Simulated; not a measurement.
# CrB2Mo (Amm2): reference runs

How does CrB2Mo come out in PBEsol? The cell is run as given and disturbed.

Everything below comes from runs of the program. Logs are shortened: lines on timing, memory, paths and dates and some standing lists are left out, and cuts for length are marked.

### Step 1. The structure

The structure is orthorhombic, space group Amm2 (No. 38). Conventional cell: a = 3.010 Å, b = 3.062 Å, c = 8.232 Å, α = 90.00°, β = 90.00°, γ = 90.00°. Around Mo (site symmetry mm2) lie 7 B at 2.28 to 2.36 Å. Cr (site symmetry mm2) is surrounded by 7 B at 2.23 to 2.50 Å. Around B (site symmetry mm2) lie 2 B at 1.81 Å. B (site symmetry mm2) is surrounded by 2 B at 1.81 Å.

The cell comes from a database or a generator and needn't be the stable form of this composition.

### Step 2. Single point, PBEsol, collinear spin, ferromagnetic start

input.yaml reads:

```yaml
crystal:
  lattice:
    - [3.009994, 0.0, 0.0]
    - [0.0, 1.53077, 4.116072]
    - [0.0, -1.53077, 4.116072]
  atoms:
    - { symbol: Mo, position: [0.0, 0.851177, 0.851177], spin: 1.0 }
    - { symbol: Cr, position: [0.5, 0.14043, 0.14043], spin: 3.0 }
    - { symbol: B, position: [0.5, 0.443643, 0.443643] }
    - { symbol: B, position: [0.0, 0.56475, 0.56475] }
kpoints:
  mp_grid: { grid: [9, 9, 9] }
scf:
  occupations: { method: fermi_dirac, width: 0.05 }
hamiltonian:
  xc: pbesol
  pseudopotentials: { kind: all_electron, lapw: { basis_error: 0.001 } }
magnetization:
  spin_polarized: true
output:
  forces: true
  stress: true
  eigenvalues: true
  populations: true
```

Potentials or basis: all-electron LAPW, scalar-relativistic.

On the command line:

```console
$ dft run input.yaml --threads 4 --pin off --max-ram 12288MiB --backend cpu --events-out ev --progress --plain --runs-dir out
```

The program printed:

```text
Warning: RAYON_NUM_THREADS=4 ignored (pool sized by the plan → 4); use --threads N
Mo: projections on atomic orbitals take those of the free atom 1s2 2s2 2p6 3s2 3p6 3d10 4s2 4p6 4d5 5s1, of charge +0.00 (hamiltonian.pseudopotentials.projection_atoms)
Cr: projections on atomic orbitals take those of the free atom 1s2 2s2 2p6 3s2 3p6 3d5 4s1, of charge +0.00 (hamiltonian.pseudopotentials.projection_atoms)
B: projections on atomic orbitals take those of the free atom 1s2 2s2 2p1, of charge +0.00 (hamiltonian.pseudopotentials.projection_atoms)
LAPW: plane waves up to 8.733 Å⁻¹, error target 1.0e-3 eV per atom; small_component_spin mean_spin; B in spheres of 0.903 Å, 5 of its electrons in bands, Dirac shells []; Cr in spheres of 1.284 Å, 14 of its electrons in bands, Dirac shells []; Mo in spheres of 1.284 Å, 30 of its electrons in bands, Dirac shells [] (how accurate: hamiltonian.pseudopotentials.lapw.basis_error, Limitations)
Engine: dft, aarch64-unknown-linux-gnu
Pseudopotentials: kind: all_electron
Pseudopotential: Mo, LAPW, valence charge 30, lapw/all_electron/scalar/gaussian/Mo, Koelling and Harmon's equation, gaussian nucleus
Pseudopotential: Cr, LAPW, valence charge 14, lapw/all_electron/scalar/gaussian/Cr, Koelling and Harmon's equation, gaussian nucleus
Pseudopotential: B, LAPW, valence charge 5, lapw/all_electron/scalar/gaussian/B, Koelling and Harmon's equation, gaussian nucleus
Functional definition: PBEsol
  exchange = pbesol_x
  correlation = pbesol_c
Crystal: 4 atoms, lattice volume = 37.930 Å³
Basis set: ecut = 290.59667816216177 eV, 423 PW (Γ), FFT grids on a1, a2−a3, a3, exchange–correlation at level 2
Bands: 35, of which v1, the nominal top of the filled ones, is band 27 counted from 1 (26 counted from 0)
Symmetry: 4 space group operations
Space group: Amm2 (ITA 38), of the structure as read, at distance tolerance 3.4e-5 Å
Magnetic group: BNS 38.187 (UNI 285), of the structure as read, at distance tolerance 3.4e-5 Å
k-points: 125 of 729 (time reversal used)
Non-local potential: Mo, projectors of the file, none
Non-local potential: Cr, projectors of the file, none
Non-local potential: B, projectors of the file, none
[... 25 lines left out ...]
SCF converged after 13 iterations
Magnetization: -0.0000 μB (27.0000 up, 27.0000 down)
Absolute magnetization: 0.0000 μB (∫|ρ↑−ρ↓|)
Spin contamination: 0.0000 ħ² per cell (⟨S²⟩ above its minimum at these occupations)
Per-site moments (μB) at R_I (Å): [(-1.1507195196713838e-7, 1.284372902623289), (1.0523600835199431e-7, 1.284372902623289), (-5.296062788318068e-8, 0.9026302646992387), (-2.5484288901367336e-8, 0.9026302646992387)]
Free energy (F): -140034.580592 eV
Harris-Foulkes:  -140034.580592 eV  (|F-HF|=7.86e-10)
Internal energy: -140034.561443 eV  (E = F + TS)
E sigma→0 (E₀):  -140034.571018 eV
Entropy (-TS):   -0.019149 eV (-4.787 meV/atom)
Fermi energy:    20.048576 eV
--- Per-component energies (eV) ---
  E_band       = -4858.973377
  E_kinetic    = 144338.660856
  E_xc         = -4827.708559
  E_electrostatic = -279545.513740  (all electrons and nuclei)
  E_smearing   = -0.019149  (= −TS)
  E_closure    = 0.000000  (closes the sum)
  E_atoms      = -139996.253387  (free atoms, spherical and without spin; not in F)
  Σ components = -140034.580592   (vs F -140034.580592, Δ=0.00e0)
  Basis errors (estimates in eV, not in F): energy 3.2e-4 per atom: plane waves 2.8e-4 (1.5e-4 summed), levels above the bands 8.5e-65, relativity 7.7e-9, radial functions 3.7e-5, core shells 9.6e-7; eigenvalues (radial functions only) 2.7e-6; not estimated: angular momenta, meshes, grids; target (lapw.basis_error) 1.0e-3; muffin-tin radii B 0.903 Å, Cr 1.284 Å, Mo 1.284 Å
--- Forces (eV/Å), atoms counted from 1 ---
  atom   1  Mo     0.00000000     0.00000000     0.09619720
  atom   2  Cr     0.00000000     0.00000000    -0.04207662
  atom   3  B      0.00000000     0.00000000    -0.08379952
  atom   4  B      0.00000000     0.00000000     0.02968191
  max |Σ_I F_I| component: 2.96e-6 eV/Å
--- Stress (GPa, compression-positive) ---
       -8.142611       0.000000       0.000000
        0.000000      -9.208968       0.000000
        0.000000       0.000000      -8.776381
  P = ⅓ Tr σ = -8.7093 GPa (-87.093 kbar)
--- Band table (eV; the first three rows and the last of 250) ---
  k-point 0 ↑: bands = ["-355.6059", "-355.6008", "-355.6007", "-197.7757", "-197.7718", "-197.7657", "-197.7616", "-197.7564", "-152.5058", "-152.4161", "-51.7128", "-41.1000", "-23.1940", "-23.1825", "-23.1286", "-15.3007", "-15.1215", "-15.0274", "7.1417", "12.4752", "15.6354", "16.2597", "16.3112", "16.4368", "18.0688", "19.1559", "19.7674", "19.8221", "20.7332", "20.9939", "21.6375", "24.4319", "25.1292", "25.9120", "27.8506"]
  k-point 1 ↑: bands = ["-355.6059", "-355.6008", "-355.6007", "-197.7757", "-197.7718", "-197.7657", "-197.7616", "-197.7564", "-152.5058", "-152.4161", "-51.7120", "-41.0963", "-23.2050", "-23.1811", "-23.1273", "-15.2973", "-15.1681", "-15.0230", "7.3400", "12.6363", "14.9362", "15.8831", "16.4324", "17.2606", "18.3459", "18.9366", "19.0541", "19.5853", "20.5847", "21.6922", "22.0754", "23.9540", "25.0171", "25.8458", "27.8613"]
  k-point 2 ↑: bands = ["-355.6059", "-355.6008", "-355.6007", "-197.7757", "-197.7718", "-197.7657", "-197.7616", "-197.7564", "-152.5058", "-152.4161", "-51.7098", "-41.0869", "-23.2327", "-23.1776", "-23.1242", "-15.3006", "-15.2723", "-15.0118", "7.8688", "12.9704", "14.0366", "16.1074", "16.2161", "17.4613", "18.3311", "18.6699", "19.1096", "19.3655", "20.1847", "21.9352", "22.9066", "23.1970", "24.6457", "26.1646", "27.7318"]
  k-point 124 ↓: bands = ["-355.6059", "-355.6008", "-355.6007", "-197.7757", "-197.7718", "-197.7657", "-197.7616", "-197.7564", "-152.5057", "-152.4163", "-51.7035", "-41.0596", "-23.2310", "-23.1939", "-23.1719", "-15.4364", "-15.2620", "-15.1218", "10.1159", "11.2117", "14.5218", "15.2372", "16.8079", "16.9544", "18.1710", "18.3080", "18.3858", "19.2152", "20.6879", "20.9355", "21.5784", "22.8754", "25.9962", "27.4753", "29.4727"]
--- Löwdin populations: 4 sites ---
  site symbol       q [e]    m [muB]
     0     Mo     41.5117    -0.0000
     1     Cr     23.5088     0.0000
     2      B      5.4472    -0.0000
     3      B      5.4423    -0.0000
  spilling = 0.001185 (of n_electrons = 76.000000)
```

It took 57 s on 4 threads of Arm Neoverse V2, shared host; peak memory 0.98 GiB.

What came out:

* Free energy: -140034.5806 eV
* Pressure: -8.7 GPa
* Largest force: 0.096 eV/Å
* Band gap on the k mesh: none (metal or under the smearing width)
* Net moment: 0.00 μB per cell
* Absolute moment: 0.00 μB per cell
* Loewdin charges: Mo +0.49; Cr +0.49; B -0.45, -0.44 e

Forces in eV/Å, atoms in the order of the input:
```
Mo   0.000  0.000  0.096
Cr   0.000  0.000 -0.042
B    0.000  0.000 -0.084
B    0.000  0.000  0.030
```

Stress tensor (GPa, compression positive):
```
-8.14  0.00  0.00
 0.00 -9.21  0.00
 0.00  0.00 -8.78
```

Caveat: the starting moments collapsed, and a magnetic state may lie lower; the starting moments weren't kept.

### Step 3. Single point, PBEsol, collinear spin, ferromagnetic start (atoms moved at random, drawn with an rms of 0.05 Å)

input.yaml reads:

```yaml
crystal:
  lattice:
    - [3.009994, 0.0, 0.0]
    - [0.0, 1.53077, 4.116072]
    - [0.0, -1.53077, 4.116072]
  atoms:
    - { symbol: Mo, position: [0.007293, 0.860675, 0.839113], spin: 1.0 }
    - { symbol: Cr, position: [0.500894, 0.132797, 0.151433], spin: 3.0 }
    - { symbol: B, position: [0.533368, 0.42308, 0.459472] }
    - { symbol: B, position: [0.00154, 0.568198, 0.572564] }
kpoints:
  mp_grid: { grid: [9, 9, 9] }
scf:
  occupations: { method: fermi_dirac, width: 0.05 }
hamiltonian:
  xc: pbesol
  pseudopotentials: { kind: all_electron, lapw: { basis_error: 0.001 } }
magnetization:
  spin_polarized: true
output:
  forces: true
  stress: true
  eigenvalues: true
  populations: true
```

Potentials or basis: all-electron LAPW, scalar-relativistic.

On the command line:

```console
$ dft run input.yaml --threads 4 --pin off --max-ram 12288MiB --backend cpu --events-out ev --progress --plain --runs-dir out
```

It took 2.7 min on 4 threads of Arm Neoverse V2, shared host; peak memory 2.2 GiB.

It converged, with:

```
Free energy            : -140034.4512 eV
Pressure               : -8.0 GPa
Largest force          : 1.686 eV/Å
Band gap on the k mesh : none (metal or under the smearing width)
Net moment             : 0.00 μB per cell
Absolute moment        : 0.00 μB per cell
Loewdin charges        : Mo +0.49; Cr +0.49; B -0.45, -0.44 e
```

Forces in eV/Å, atoms in the order of the input:
```
Mo   0.595 -1.032  0.627
Cr   0.311  0.105 -0.273
B   -1.411  0.887  0.256
B    0.505  0.041 -0.610
```

Stress tensor (GPa, compression positive):
```
-7.03 -0.91 -0.21
-0.91 -8.64  1.24
-0.21  1.24 -8.39
```

Levels at points of the mesh, in eV from the Fermi level:
Spin up:
```
           k point  band 26  band 27  band 28  band 29  band 30  band 31
(0.00, 0.00, 0.00)    -2.02    -0.87    -0.45    -0.12     0.69     0.89
```
Spin down:
| k point | band 24 | band 25 | band 26 | band 27 | band 28 | band 29 | band 30 | band 31 | band 32 | band 33 |
| --- | --- | --- | --- | --- | --- | --- | --- | --- | --- | --- |
| (0.00, 0.00, 0.00) | -3.53 | -3.24 | -2.02 | -0.87 | -0.45 | -0.12 | 0.69 | 0.89 | 1.53 | 4.49 |

Caveat: the starting moments collapsed, and a magnetic state may lie lower; the starting moments weren't kept.
